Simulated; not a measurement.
The system is In2Se3.

```
In Se
1.0
     3.97541    0.00000    0.00000
     1.98610    3.44403    0.00000
     0.01644    0.02833    9.86408
In Se
2 3
Direct
  0.66685 0.66583 0.18963
  0.33315 0.33417 0.81037
  0.66656 0.66882 0.67635
  0.33344 0.33118 0.32365
  0.00000 0.00000 0.00000
```

The cell comes from a database or a generator and needn't be the stable form of this composition.

| Quantity | Value |
| --- | --- |
| Program | unnamed code |
| Task | relaxation of cell and atoms |
| Functional | PBEsol |
| Dispersion | D3(BJ)-ATM |
| Potentials or basis | built-in PAW |
| Cutoff | 420 eV (not typed: the program's choice for these potentials) |
| k mesh | 8 × 8 × 3 |
| Occupations | fermi-dirac, width 0.05 eV |
| Spin | no spin polarisation |

At the start: volume 27.01 Å³/atom.

Task: Where does the relaxation end?

Result: It ends after 7 steps and the volume is 24.09 Å³/atom (-10.8 %); space group P-3m1 (No. 164, to 0.05 Å).

Step by step:
```tsv
step	energy change (eV)	largest force (eV/Å)	volume (Å³)
1	0.0000	0.1331	135.05
2	-0.0917	0.1196	119.82
3	-0.1362	0.0463	121.12
4	-0.1427	0.0029	119.56
5	-0.1436	0.0152	120.37
6	-0.1437	0.0077	120.44
7	-0.1412	0.0074	120.44
```

Final structure:
```
CELL_PARAMETERS angstrom
3.91281 0.00088 -0.00326
1.95559 3.38910 -0.00651
0.00810 0.01390 9.08362
ATOMIC_POSITIONS crystal
In 0.66667 0.66661 0.20060
In 0.33333 0.33339 0.79940
Se 0.66667 0.66677 0.65097
Se 0.33333 0.33323 0.34903
Se 0.00000 0.00000 0.00000
```

Caveat: the plane-wave basis is chosen anew once the cell has moved, so the energies of steps on either side of that aren't comparable; pairwise dispersion overbinds metals, which lowers pressure and volume; the PAW data sets come from PBE, with cores solved anew for the run's functional, which leaves a small shift of forces and pressure.

The run behind this (5 atoms in its input) took 2.1 min (wall time) on 2 threads of Intel Xeon Platinum 8259CL (Skylake/Cascade Lake), with a peak memory of 0.81 GiB. Launch command: `dft run input.yaml --threads 2 --pin off --max-ram 5632MiB --backend cpu --events-out ev --progress --plain --runs-dir out`. The host was shared, and the program was a development build.
